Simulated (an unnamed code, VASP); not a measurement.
# SiO2: VASP beside the unnamed code, part 2 of 2

One calculation is typed for both programs; each brings its own data sets. How far apart do they land? The cell is taken from a series of runs on this material, whose earlier steps may have relaxed, scaled, displaced or heated it; both programs get it as it stands.

VASP 6.6.1 and the unnamed code.

So far. Step 2 (VASP: single point, PBEsol): The run ends at a pressure of 1.90 GPa, with forces up to 0.027 eV/Å.

## 3. The unnamed code: single point, PBEsol

Level of this step: the unnamed code beside VASP: Kohn-Sham DFT, plane waves, PBEsol (unnamed code).

The unnamed code runs on its PAW soft_1 files.

The same cell, functional and mesh now go to the unnamed code, which takes its cutoff from its data sets.

The input, input.yaml:

```yaml
crystal:
  lattice:
    - [4.71155729, 0.0, 0.0]
    - [0.0, 8.09259956, 0.0]
    - [0.0, 0.0, 8.53061019]
  atoms:
    - { symbol: Si, position: [0.3561200438, 0.0627578349, 0.6595700452] }
    - { symbol: Si, position: [0.6438799562, 0.9372421651, 0.3404299548] }
    - { symbol: Si, position: [0.8561200438, 0.9372421651, 0.8404299548] }
    - { symbol: Si, position: [0.8561200438, 0.5627578349, 0.3404299548] }
    - { symbol: Si, position: [0.3561200438, 0.4372421651, 0.1595700452] }
    - { symbol: Si, position: [0.6438799562, 0.5627578349, 0.8404299548] }
    - { symbol: Si, position: [0.1438799562, 0.4372421651, 0.6595700452] }
    - { symbol: Si, position: [0.1438799562, 0.0627578349, 0.1595700452] }
    - { symbol: O, position: [0.5, 0.0, 0.5] }
    - { symbol: O, position: [0.0, 0.0, 0.0] }
    - { symbol: O, position: [0.0880275337, 0.9438574609, 0.6994544585] }
    - { symbol: O, position: [0.25, 0.25, 0.1387546815] }
    - { symbol: O, position: [0.5, 0.5, 0.0] }
    - { symbol: O, position: [0.9119724663, 0.4438574609, 0.8005455415] }
    - { symbol: O, position: [0.75, 0.75, 0.8612453185] }
    - { symbol: O, position: [0.75, 0.75, 0.3612453185] }
    - { symbol: O, position: [0.0, 0.5, 0.5] }
    - { symbol: O, position: [0.9119724663, 0.0561425391, 0.3005455415] }
    - { symbol: O, position: [0.4119724663, 0.9438574609, 0.1994544585] }
    - { symbol: O, position: [0.0880275337, 0.5561425391, 0.1994544585] }
    - { symbol: O, position: [0.25, 0.25, 0.6387546815] }
    - { symbol: O, position: [0.4119724663, 0.5561425391, 0.6994544585] }
    - { symbol: O, position: [0.5880275337, 0.4438574609, 0.3005455415] }
    - { symbol: O, position: [0.5880275337, 0.0561425391, 0.8005455415] }
kpoints:
  mp_grid: { grid: [4, 2, 2] }
scf:
  occupations: { method: fixed }
hamiltonian:
  xc: pbesol
  pseudopotentials:
    kind: paw
    frozen_core: stored
    paw: { folder: soft_1 }
    xc_functional: pbe
output:
  forces: false
  stress: false
  efg: { quadrupole_moments_barn: { O: -0.02558 } }
```

On the command line:

```console
dft run input.yaml --threads 4 --pin off --max-ram 16384MiB --backend cpu --events-out ev --progress --plain --runs-dir out
```

Numbers of over 12 decimals in the logs are rounded to 6 here.

The program printed:

```text
Engine: dft, aarch64-unknown-linux-gnu
Pseudopotentials: kind: paw
Pseudopotential: Si, paw, valence charge 4, recommended cutoff 420 eV (normal), soft_1/Si.paw
Pseudopotential: O, paw, valence charge 6, recommended cutoff 420 eV (normal), soft_1/O.paw
Functional definition: PBEsol
  exchange = pbesol_x
  correlation = pbesol_c
Crystal: 24 atoms, lattice volume = 325.261 Å³
Basis set: ecut = 420 eV, 6377 PW (Γ)
Bands: 88, of which v1, the nominal top of the filled ones, is band 64 counted from 1 (63 counted from 0)
Symmetry: 8 space group operations
Space group: Pccn (ITA 56), of the structure as read, at distance tolerance 6.9e-5 Å
k-points: 12 of 16
Non-local potential: Si, projectors of the file, l = 0: 2, l = 1: 2, l = 2: 1
Non-local potential: O, projectors of the file, l = 0: 2, l = 1: 2, l = 2: 1
PAW form: soft (Blöchl's): semilocal exchange-correlation on the pseudo side does not see the compensation charge
PAW frozen core: Si, as the file was generated: the input asks for it (`frozen_core: stored`)
PAW frozen core: O, as the file was generated: the input asks for it (`frozen_core: stored`)
PAW one-centre angular grid: Si, 110 points (default); XC on 64 Gauss nodes
PAW one-centre angular grid: O, 110 points (default); XC on 64 Gauss nodes
Initial density: superposition of atomic densities (chi_scale 0.1, normalization cell, long waves kept (reshape's long-wave potential 0.01 eV rms))
Initial wavefunctions: pseudopotential atomic-orbital guess
Functional: x = pbesol(κ = 0.804, μ = 0.123457), c = pbesol(β = 0.046)
SCF iter   1: F=—  HF=-13984.772943 eV  |F-HF|=—  |Δ(HF+E_count)|=         —  Δρ=1.20e-1  dr2=4.27e1  ethr=3.10e-3  ⟨swp⟩=4.8  Hψ=3843  notcnv=0  defer=259
preconditioner: auto → Resta (q_TF=auto, 2.336 Å⁻¹)  ε∞=2.7  [insulator: Δε(μ)=6.986 eV  Ē_g=17.921 eV  n_scr=70 (ndim 8)  ℏωp=23.3 eV  f_vac=0.058  ε∞_Penn≈2.7]
SCF iter   2: F=—  HF=-13973.020449 eV  |F-HF|=—  |Δ(HF+E_count)|=    1.18e1  Δρ=4.17e-2  dr2=2.37e0  ethr=3.10e-3  ⟨swp⟩=3.2  Hψ=2592  notcnv=0  defer=252
SCF iter   3: F=—  HF=-13972.725140 eV  |F-HF|=—  |Δ(HF+E_count)|=   2.95e-1  Δρ=2.03e-2  dr2=7.49e-1  ethr=1.85e-3  ⟨swp⟩=2.0  Hψ=851  notcnv=0  defer=136
automatic band count: iteration 3 solves 78 bands in place of 88: the levels show a gap, and the empty bands left out lie too high to hold charge; the band table lists the bands solved (type scf.n_extra_bands for more)
SCF iter   4: F=—  HF=-13972.711589 eV  |F-HF|=—  |Δ(HF+E_count)|=   1.36e-2  Δρ=1.83e-3  dr2=1.01e-2  ethr=5.85e-4  ⟨swp⟩=3.0  Hψ=1619  notcnv=0  defer=137
SCF iter   5: F=—  HF=-13972.727153 eV  |F-HF|=—  |Δ(HF+E_count)|=   1.56e-2  Δρ=1.35e-3  dr2=4.28e-3  ethr=7.90e-6  ⟨swp⟩=3.5  Hψ=1698  notcnv=0  defer=140
SCF iter   6: F=—  HF=-13972.726980 eV  |F-HF|=—  |Δ(HF+E_count)|=   1.73e-4  Δρ=3.55e-4  dr2=3.45e-4  ethr=3.34e-6  ⟨swp⟩=2.2  Hψ=1486  notcnv=0  defer=141
SCF iter   7: F=—  HF=-13972.727228 eV  |F-HF|=—  |Δ(HF+E_count)|=   2.48e-4  Δρ=7.29e-5  dr2=1.84e-5  ethr=2.70e-7  ⟨swp⟩=2.0  Hψ=1464  notcnv=0  defer=140
SCF iter   8: F=—  HF=-13972.727287 eV  |F-HF|=—  |Δ(HF+E_count)|=   5.93e-5  Δρ=1.15e-5  dr2=4.72e-7  ethr=1.44e-8  ⟨swp⟩=2.0  Hψ=1680  notcnv=0  defer=139
SCF iter   9: F=-13972.727289 eV  HF=-13972.727289 eV  |F-HF|=5.87e-8  |Δ(HF+E_count)|=   1.68e-6  Δρ=2.91e-6  dr2=3.54e-8  ethr=7.81e-11  ⟨swp⟩=3.7  Hψ=2368  notcnv=0
SCF 1 converged in 9 iterations: F = -13972.727289 eV  dr2 = 3.54e-8
  greatest PAW one-centre occupation: 0.861 electrons in one spin orbital (limit 2), on the O atom at site 23 (counted from 0), in its partial waves of l = 0
SCF converged after 9 iterations
Free energy (F): -13972.727289 eV
Harris-Foulkes:  -13972.727289 eV  (|F-HF|=5.87e-8)
Internal energy: -13972.727289 eV  (E = F + TS)
E sigma→0 (E₀):  -13972.727289 eV
Fermi energy:    1.836747 eV
--- Per-component energies (eV) ---
  E_band       = -651.646108
  E_kinetic    = 3102.397461
  E_local      = -8388.972496  (includes V_loc(G=0)·N_el)
  E_nonlocal   = 1012.227886
  E_hartree    = 3099.068342
  E_xc         = -1587.019069
  E_vxc        = -1844.913491  (∫ρ·V_xc dr)
  E_paw        = -6513.203631  (= ΣΔE_a)
  E_vpaw       = -730.531716  (= ΣTr[D̂ρ^β])
  E_aug_tail   = 0.013371  (compensation charges beyond the density's cutoff)
  E_ewald      = -4697.239153
  E_smearing   = -0.000000  (= −TS)
  E_closure    = 0.000000  (closes the sum)
  Σ components = -13972.727289   (vs F -13972.727289, Δ=0.00e0)
--- PAW observables at the nuclei: V_zz in 10²¹ V/m², potentials from the cell's mean, atoms counted from 1 ---
  atom   1  Si V_zz =    +0.614062   η = 0.8991   by run symmetry: allowed
            electrostatic potential = -1354.097126 V   contact ρ = none
  atom   2  Si V_zz =    +0.614062   η = 0.8991   by run symmetry: allowed
            electrostatic potential = -1354.097126 V   contact ρ = none
  atom   3  Si V_zz =    +0.614062   η = 0.8991   by run symmetry: allowed
            electrostatic potential = -1354.097126 V   contact ρ = none
  atom   4  Si V_zz =    +0.614062   η = 0.8991   by run symmetry: allowed
            electrostatic potential = -1354.097126 V   contact ρ = none
  atom   5  Si V_zz =    +0.614062   η = 0.8991   by run symmetry: allowed
            electrostatic potential = -1354.097126 V   contact ρ = none
  atom   6  Si V_zz =    +0.614062   η = 0.8991   by run symmetry: allowed
            electrostatic potential = -1354.097126 V   contact ρ = none
  atom   7  Si V_zz =    +0.614062   η = 0.8991   by run symmetry: allowed
            electrostatic potential = -1354.097126 V   contact ρ = none
  atom   8  Si V_zz =    +0.614062   η = 0.8991   by run symmetry: allowed
            electrostatic potential = -1354.097126 V   contact ρ = none
  atom   9  O  V_zz =   +10.525935   η = 0.0376   by run symmetry: allowed   C_q = -6.5105 MHz
            electrostatic potential = -618.026178 V   contact ρ = none
  atom  10  O  V_zz =   +10.525935   η = 0.0376   by run symmetry: allowed   C_q = -6.5105 MHz
            electrostatic potential = -618.026178 V   contact ρ = none
  atom  11  O  V_zz =    +8.869307   η = 0.3521   by run symmetry: allowed   C_q = -5.4859 MHz
            electrostatic potential = -618.123390 V   contact ρ = none
  atom  12  O  V_zz =   +10.358326   η = 0.0647   by run symmetry: allowed   C_q = -6.4068 MHz
            electrostatic potential = -618.036801 V   contact ρ = none
  atom  13  O  V_zz =   +10.525935   η = 0.0376   by run symmetry: allowed   C_q = -6.5105 MHz
            electrostatic potential = -618.026178 V   contact ρ = none
  atom  14  O  V_zz =    +8.869307   η = 0.3521   by run symmetry: allowed   C_q = -5.4859 MHz
            electrostatic potential = -618.123390 V   contact ρ = none
  atom  15  O  V_zz =   +10.358326   η = 0.0647   by run symmetry: allowed   C_q = -6.4068 MHz
            electrostatic potential = -618.036801 V   contact ρ = none
  atom  16  O  V_zz =   +10.358326   η = 0.0647   by run symmetry: allowed   C_q = -6.4068 MHz
            electrostatic potential = -618.036801 V   contact ρ = none
  atom  17  O  V_zz =   +10.525935   η = 0.0376   by run symmetry: allowed   C_q = -6.5105 MHz
            electrostatic potential = -618.026178 V   contact ρ = none
  atom  18  O  V_zz =    +8.869307   η = 0.3521   by run symmetry: allowed   C_q = -5.4859 MHz
            electrostatic potential = -618.123390 V   contact ρ = none
  atom  19  O  V_zz =    +8.869307   η = 0.3521   by run symmetry: allowed   C_q = -5.4859 MHz
            electrostatic potential = -618.123390 V   contact ρ = none
  atom  20  O  V_zz =    +8.869307   η = 0.3521   by run symmetry: allowed   C_q = -5.4859 MHz
            electrostatic potential = -618.123390 V   contact ρ = none
  atom  21  O  V_zz =   +10.358326   η = 0.0647   by run symmetry: allowed   C_q = -6.4068 MHz
            electrostatic potential = -618.036801 V   contact ρ = none
  atom  22  O  V_zz =    +8.869307   η = 0.3521   by run symmetry: allowed   C_q = -5.4859 MHz
            electrostatic potential = -618.123390 V   contact ρ = none
  atom  23  O  V_zz =    +8.869307   η = 0.3521   by run symmetry: allowed   C_q = -5.4859 MHz
            electrostatic potential = -618.123390 V   contact ρ = none
  atom  24  O  V_zz =    +8.869307   η = 0.3521   by run symmetry: allowed   C_q = -5.4859 MHz
            electrostatic potential = -618.123390 V   contact ρ = none
```

Wall time 5.7 s (4 threads of Arm Neoverse V1, shared host); peak memory 0.94 GiB.

The column dr2 measures how far the density is from self-consistency, as an energy; F and HF (Harris–Foulkes) agree once it is small.

## 4. Side by side

Known differences besides the potentials themselves: fixed occupations in the unnamed code, narrow Gaussian smearing in VASP; the cutoff is 420 eV in the unnamed code and 520 eV in VASP. Total energies have different zeros and are not compared.

Both answers:

| quantity | unnamed code | VASP | difference |
| --- | --- | --- | --- |
| gap on the k mesh (eV) | 5.624 | 5.621 | +0.003 |

A gap on the mesh is an upper bound, since the band edges may lie between its points.

## 5. What came out

```
difference in gap on the k mesh (single point, PBEsol) : 0.0031 eV
```

The difference in gap on the k mesh is 0.0031 eV (single point, PBEsol), within the 0.08 eV picked in this series as the mark of a large difference. Such differences can come from data sets, numerical settings and the points named under the comparisons, not from the functional's error against experiment.

[Lines on the potential files, build, host, timing and source positions are cut from VASP's logs without a mark.]

[Logs are printed without paths, hosts, clocks, repeated set-up lines and the standing remarks that a program may print on its own settings, such as how far it seeks lower states.]

[Hosts, paths, dates, database ids (printed as entryN), source tags and the programs' standing remarks are cut or masked in the printed files.]

[VASP runs that did not converge can be left out without a line of their own.]
